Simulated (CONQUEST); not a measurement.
# HfS2 (P-3m1) in CONQUEST: further runs

One crystal, HfS2, is run at these levels: PBE; tasks: single point.

All numbers are computed with CONQUEST 1.3; they aren't measurements. Logs are shortened: lines on timing, memory, paths and dates and some standing lists are left out, and cuts for length are marked.

## (1) The undisturbed crystal

Symmetry: P-3m1, No. 164, trigonal system. Conventional cell: a = 3.640 Å, b = 3.640 Å, c = 6.056 Å, α = 90.00°, β = 90.00°, γ = 120.00°. Around Hf (site symmetry -3m) lie 6 S at 2.54 Å. S (site symmetry 3m) is surrounded by 3 Hf at 2.54 Å.

The cell is a database's computed one.

## (2) Single point, PBE (atoms moved at random, drawn with an rms of 0.05 Å)

Conquest_input

```
IO.Title HfS2
IO.Coordinates coords.dat
IO.FractionalAtomicCoords T
IO.Iprint 2
IO.Iprint_init 1
General.NumberOfSpecies 2
General.PseudopotentialType hamann
AtomMove.TypeOfRun static
AtomMove.FullStress T
Grid.GridCutoff 120
DM.SolutionMethod diagon
Diag.MPMesh T
Diag.GammaCentred T
Diag.MPMeshX 7
Diag.MPMeshY 5
Diag.MPMeshZ 4
Diag.kT 0.00183747
minE.SCTolerance 1e-6
SC.MaxIters 100
IO.AtomChargeOutput T
%block ChemicalSpeciesLabel
1 178.490 Hf
2 32.070 S
%endblock
```

coords.dat

```
    6.8779684858     0.0000000000     0.0000000000
    0.0000000000    11.4433545989     0.0000000000
    0.0000000000     0.0000000000    11.9129908698
6
  0.4746225000   0.0074280000   0.4995995000 1 T T T
  0.9746225000   0.0074280000   0.9995995000 1 T T T
  0.4832760000   0.2380870000   0.1653400000 2 T T T
  0.9832760000   0.2380870000   0.6653400000 2 T T T
  0.4976830000   0.7557940000   0.8266710000 2 T T T
  0.9976830000   0.7557940000   0.3266710000 2 T T T
```

Potentials or basis: PseudoDojo NC PBE, DZ, grid cutoff 120 Ha.

Run with:

```console
> Conquest
```

The log of the run:

```text
Simulation cell dimensions:     6.8780 a0 x    11.4434 a0 x    11.9130 a0

      Atomic coordinates (a0)
         Atom         X         Y         Z  Species
            1    3.2644    0.0850    5.9517        1
            2    6.7034    0.0850   11.9082        1
            3    3.3240    2.7245    1.9697        2
            4    6.7629    2.7245    7.9262        2
            5    3.4230    8.6488    9.8481        2
            6    6.8620    8.6488    3.8916        2

         Monkhorst-Pack mesh:   7 x   5 x   4 gamma-centred
        This calculation includes non-local pseudopotentials,
         with a maximum core radius of      8.28664387

    Job title: HfS2
    Job to be run: static calculation

[... 5 lines left out ...]
      Using Fermi-Dirac smearing

    Integration grid size:     36 x   60 x   60

    Integration grid spacing:  0.191 a0 x 0.191 a0 x 0.199 a0

    Number of species:  2
    --------------------------------------------------------
    |   #  mass (au)  Charge (e)  SF Rad (a0)  NSF  Label  |
    --------------------------------------------------------
    |   1    178.490      12.000        8.538   16  Hf     |
    |   2     32.070       6.000        6.354    8  S      |
    --------------------------------------------------------
          SCF tolerance:                 0.00000100
          SCF iterations:               100

    The functional used will be GGA PBE96

           radial cut-off to be used is taken to be max PAO cut-off radius for this species:    8.286644

           greatest ang. mom. for making density from PAOs:  2

           radial cut-off to be used is taken to be max PAO cut-off radius for this species:    6.083497

           greatest ang. mom. for making density from PAOs:  1
    Minimum blocs/proc is     2025. Maximum blocs/proc is     2025
    set_atom_dens: In set_atomic_density, electrons :      48.000000000000
 matrix_size & matrix_size_padH =           64          64

    Screened ion int: energy:    -107.895021582916 Ha

    new_SC_potl: Starting.  Tolerance:  0.10000E-05

    PulayMixSC: Starting Pulay mixing, A_up =  0.500 A_dn =  0.500
    PulayMixSC: Spin non-polarised calculation.
          Harris-Foulkes Energy            :      -157.248583359456575 Ha
          (TS=0 as O(N) or entropic contribution is negligible)
          DFT Total Energy                 :      -156.940964365504101 Ha
          Total number of electrons        :        48.000000000000441
    PulayMixSC: Pulay iteration     1 residual:              0.32751E-02
          Harris-Foulkes Energy            :      -157.220016425872728 Ha
          GroundState Energy (E-(1/2)TS)   :      -157.220128363004477 Ha
          Free Energy (E-TS)               :      -157.220240300136226 Ha
          DFT Total Energy                 :      -156.903454312381427 Ha
          Total number of electrons        :        48.000024707414269
    PulayMixSC: Pulay iteration     2 residual:              0.32162E-02
          Harris-Foulkes Energy            :      -157.158828334456757 Ha
          (TS=0 as O(N) or entropic contribution is negligible)
          DFT Total Energy                 :      -157.150189655333378 Ha
          Total number of electrons        :        48.000031146799024
    PulayMixSC: Pulay iteration     3 residual:              0.73146E-03
          Harris-Foulkes Energy            :      -157.158152088005522 Ha
          GroundState Energy (E-(1/2)TS)   :      -157.158152172411576 Ha
          Free Energy (E-TS)               :      -157.158152256817630 Ha
          DFT Total Energy                 :      -157.151805261431122 Ha
          Total number of electrons        :        48.000048735788262
    PulayMixSC: Pulay iteration     4 residual:              0.43385E-03
          Harris-Foulkes Energy            :      -157.157037474780395 Ha
          GroundState Energy (E-(1/2)TS)   :      -157.157037503456991 Ha
          Free Energy (E-TS)               :      -157.157037532133586 Ha
          DFT Total Energy                 :      -157.155517553065749 Ha
          Total number of electrons        :        48.000051086207371
    PulayMixSC: Pulay iteration     5 residual:              0.21892E-03
          Harris-Foulkes Energy            :      -157.156662673802657 Ha
          (TS=0 as O(N) or entropic contribution is negligible)
          DFT Total Energy                 :      -157.156643528660368 Ha
          Total number of electrons        :        48.000050380236239
    PulayMixSC: Pulay iteration     6 residual:              0.25910E-04
          Harris-Foulkes Energy            :      -157.156657360630305 Ha
          (TS=0 as O(N) or entropic contribution is negligible)
          DFT Total Energy                 :      -157.156655258571448 Ha
          Total number of electrons        :        48.000049785625862
    PulayMixSC: Pulay iteration     7 residual:              0.83577E-05
          Harris-Foulkes Energy            :      -157.156656846473680 Ha
          (TS=0 as O(N) or entropic contribution is negligible)
          DFT Total Energy                 :      -157.156656845937079 Ha
          Total number of electrons        :        48.000049867895228
    PulayMixSC: Pulay iteration     8 residual:              0.38997E-06
    PulayMixSC: Reached SCF tolerance of  0.38997E-06 after      8 iterations
      | Number of electrons      =        48.000050
      |* band energy as 2Tr[K.H] =       -39.676890187711749 Ha
      |  screened ion-ion energy =      -107.895021582916129 Ha
      |  Ha correction           =         1.249263844190915 Ha
      |  XC correction           =       -10.834009870635105 Ha
      |* Harris-Foulkes energy   =      -157.156656846473680 Ha
      |* DFT total energy        =      -157.156656845937079 Ha
      |  estimated accuracy      =        -0.000000000536602 Ha

    force: Forces on atoms (Ha/a0)
    force:  Atom   X              Y              Z
    force:     1   0.0014660939  -0.0132860991  -0.0002834746
    force:     2   0.0014660939  -0.0132860991  -0.0002834746
    force:     3   0.0015855690   0.0067834003  -0.0015721868
    force:     4   0.0015855690   0.0067834003  -0.0015721868
    force:     5  -0.0030621437   0.0065363100   0.0018657021
    force:     6  -0.0030621437   0.0065363100   0.0018657021

    force: Maximum force :        0.01328610(Ha/a0) on atom         2 in y direction
    force: Force Residual:        0.00975246 Ha/a0
    force: Total stress:         -0.86156921    -0.75836448    -0.04139921 GPa
                            -0.75836448     0.75738173     0.55341663
                            -0.04139921     0.55341663    -0.98708325
    force: Average pressure:      0.36375691 GPa

    force: Finished force
    get_E_and_F: Change in energy during last step of electronic optimisation:  0.51416E-06

    BIBLIOGRAPHY: Please consider citing the following references in the conquest.bib file

    CONQUEST:         Bowler2002pt, Miyazaki2004, Nakata2020
    Basis:            Bowler2019
    DM:               Bowler:2006xr
    Pseudopotentials: Hamann2013, Bowler2019
    XC functional:    Perdew1996
```

It took 36 s on 1 thread of AMD EPYC 9R14 (Zen 4), shared host; peak memory 0.66 GiB.

Results:

* Free energy: -4276.4505 eV
* Pressure: 0.4 GPa
* Largest force: 0.688 eV/Å
* Band gap on the k mesh: 1.05 eV
* Mulliken charges: Hf +0.61; S -0.38, -0.23 e

Forces on the atoms (eV/Å):
```
Hf   0.075 -0.683 -0.015
Hf   0.075 -0.683 -0.015
S    0.082  0.349 -0.081
S    0.082  0.349 -0.081
S   -0.157  0.336  0.096
S   -0.157  0.336  0.096
```

Caveat: the atomic basis is small; Mulliken charges move with the basis; spin-orbit coupling is left out, which moves the levels of the heavy elements; an odd mesh through Γ misses points on the zone boundary, where band edges often lie; the basis of atomic orbitals isn't converged, which shifts pressures, moduli and gaps.

## (3) Single point, PBE (atoms moved at random, drawn with an rms of 0.05 Å)

Conquest_input is that of step 2.

coords.dat is that of step 2.

Potentials or basis: PseudoDojo NC PBE, SZP, grid cutoff 120 Ha.

Run with:

```console
> Conquest
```

The log of the run:

```text
Simulation cell dimensions:     6.8780 a0 x    11.4434 a0 x    11.9130 a0

      Atomic coordinates (a0)
         Atom         X         Y         Z  Species
            1    3.2644    0.0850    5.9517        1
            2    6.7034    0.0850   11.9082        1
            3    3.3240    2.7245    1.9697        2
            4    6.7629    2.7245    7.9262        2
            5    3.4230    8.6488    9.8481        2
            6    6.8620    8.6488    3.8916        2

         Monkhorst-Pack mesh:   7 x   5 x   4 gamma-centred
        This calculation includes non-local pseudopotentials,
         with a maximum core radius of      8.28664387

    Job title: HfS2
    Job to be run: static calculation

[... 5 lines left out ...]
      Using Fermi-Dirac smearing

    Integration grid size:     36 x   60 x   60

    Integration grid spacing:  0.191 a0 x 0.191 a0 x 0.199 a0

    Number of species:  2
    --------------------------------------------------------
    |   #  mass (au)  Charge (e)  SF Rad (a0)  NSF  Label  |
    --------------------------------------------------------
    |   1    178.490      12.000        8.538   13  Hf     |
    |   2     32.070       6.000        6.354    9  S      |
    --------------------------------------------------------
          SCF tolerance:                 0.00000100
          SCF iterations:               100

    The functional used will be GGA PBE96

[... 57 lines left out ...]
          Harris-Foulkes Energy            :      -157.225236423630832 Ha
          GroundState Energy (E-(1/2)TS)   :      -157.225236432218992 Ha
          Free Energy (E-TS)               :      -157.225236440807151 Ha
          DFT Total Energy                 :      -157.225236327593848 Ha
          Total number of electrons        :        48.000058700332843
    PulayMixSC: Pulay iteration     8 residual:              0.22803E-05
          Harris-Foulkes Energy            :      -157.225236393244131 Ha
          GroundState Energy (E-(1/2)TS)   :      -157.225236401839481 Ha
          Free Energy (E-TS)               :      -157.225236410434832 Ha
          DFT Total Energy                 :      -157.225236373855353 Ha
          Total number of electrons        :        48.000058452449252
    PulayMixSC: Pulay iteration     9 residual:              0.73931E-06
    PulayMixSC: Reached SCF tolerance of  0.73931E-06 after      9 iterations
      | Number of electrons      =        48.000058
      |* band energy as 2Tr[K.H] =       -39.546159707833311 Ha
      |  screened ion-ion energy =      -107.895021582916129 Ha
      |  Ha correction           =         1.057961496032175 Ha
      |  XC correction           =       -10.841991396291185 Ha
      | GS Energy as E-(1/2)TS   =      -157.225236401839481 Ha
      | Free Energy as E-TS      =      -157.225236410434832 Ha
      |* Harris-Foulkes energy   =      -157.225236393244131 Ha
      |* DFT total energy        =      -157.225236373855353 Ha
      |  estimated accuracy      =        -0.000000019388779 Ha

    force: Forces on atoms (Ha/a0)
    force:  Atom   X              Y              Z
    force:     1   0.0031942245  -0.0200598440  -0.0008802029
    force:     2   0.0031942245  -0.0200598440  -0.0008802029
    force:     3   0.0008900821   0.0151352871  -0.0014083316
    force:     4   0.0008900821   0.0151352871  -0.0014083316
    force:     5  -0.0040633661   0.0049307680   0.0022926584
    force:     6  -0.0040633661   0.0049307680   0.0022926584

    force: Maximum force :        0.02005984(Ha/a0) on atom         1 in y direction
    force: Force Residual:        0.01518011 Ha/a0
    force: Total stress:         -0.57938010    -0.79373828    -0.00700670 GPa
                            -0.79373828    -1.70240532     0.58581422
                            -0.00700670     0.58581422    -0.61071480
    force: Average pressure:      0.96416674 GPa

    force: Finished force
    get_E_and_F: Change in energy during last step of electronic optimisation:  0.30387E-07

    BIBLIOGRAPHY: Please consider citing the following references in the conquest.bib file

    CONQUEST:         Bowler2002pt, Miyazaki2004, Nakata2020
    Basis:            Bowler2019
    DM:               Bowler:2006xr
    Pseudopotentials: Hamann2013, Bowler2019
    XC functional:    Perdew1996
```

It took 36 s on 1 thread of AMD EPYC 9R14 (Zen 4), shared host; peak memory 0.6 GiB.

What came out:

```
Free energy            : -4278.3166 eV
Pressure               : 1.0 GPa
Largest force          : 1.045 eV/Å
Band gap on the k mesh : 1.00 eV
Mulliken charges       : Hf +0.75; S -0.38, -0.36 e
```

Forces in eV/Å, atoms in the order of the input:
```
Hf   0.164 -1.032 -0.045
Hf   0.164 -1.032 -0.045
S    0.046  0.778 -0.072
S    0.046  0.778 -0.072
S   -0.209  0.254  0.118
S   -0.209  0.254  0.118
```

Stress tensor (GPa, compression positive):
```
 0.58  0.79  0.01
 0.79  1.70 -0.59
 0.01 -0.59  0.61
```

Levels at points of the mesh, in eV from the valence-band top:
```tsv
k point	band 20	band 21	band 22	band 23	band 24	band 25	band 26	band 27	band 28	band 29
(0.00, 0.00, 0.00)	-1.86	-1.24	-0.08	-0.04	0.00	1.11	1.69	1.75	2.65	3.61
(0.00, 0.00, 0.50)	-2.56	-1.02	-1.02	-0.49	-0.49	1.46	1.46	2.95	2.95	3.44
```

Caveat: the atomic basis is small; Mulliken charges move with the basis; the box holds several primitive cells, so bands are folded and the points are those of the box's own zone; spin-orbit coupling is left out, which moves the levels of the heavy elements; an odd mesh through Γ misses points on the zone boundary, where band edges often lie; the basis of atomic orbitals isn't converged, which shifts pressures, moduli and gaps.

## (4) Single point, PBE (atoms moved at random, drawn with an rms of 0.05 Å)

Conquest_input is that of step 3.

coords.dat is that of step 3.

Potentials or basis: PseudoDojo NC PBE, SZ, grid cutoff 120 Ha.

Run with:

```console
> Conquest
```

Run time: 18 s. Hardware: 1 thread of AMD EPYC 9R14 (Zen 4), shared host; peak memory 0.4 GiB.

The run converged. Its results:

| Quantity | Value |
| --- | --- |
| Free energy | -4273.9063 eV |
| Pressure | 2.2 GPa |
| Largest force | 0.949 eV/Å |
| Band gap on the k mesh | 0.95 eV |
| Mulliken charges | Hf +0.72; S -0.36 e |

Forces on the atoms (eV/Å):
```
Hf   0.137 -0.939 -0.033
Hf   0.137 -0.939 -0.033
S    0.063  0.612 -0.083
S    0.063  0.612 -0.083
S   -0.201  0.327  0.115
S   -0.201  0.327  0.115
```

Stress tensor (GPa, compression positive):
```
 3.39  0.85  0.04
 0.85 -0.29 -0.62
 0.04 -0.62  3.48
```

Caveat: the atomic basis is small; Mulliken charges move with the basis; spin-orbit coupling is left out, which moves the levels of the heavy elements; an odd mesh through Γ misses points on the zone boundary, where band edges often lie; the basis of atomic orbitals isn't converged, which shifts pressures, moduli and gaps.

(Part 1 of 2 ends here.)
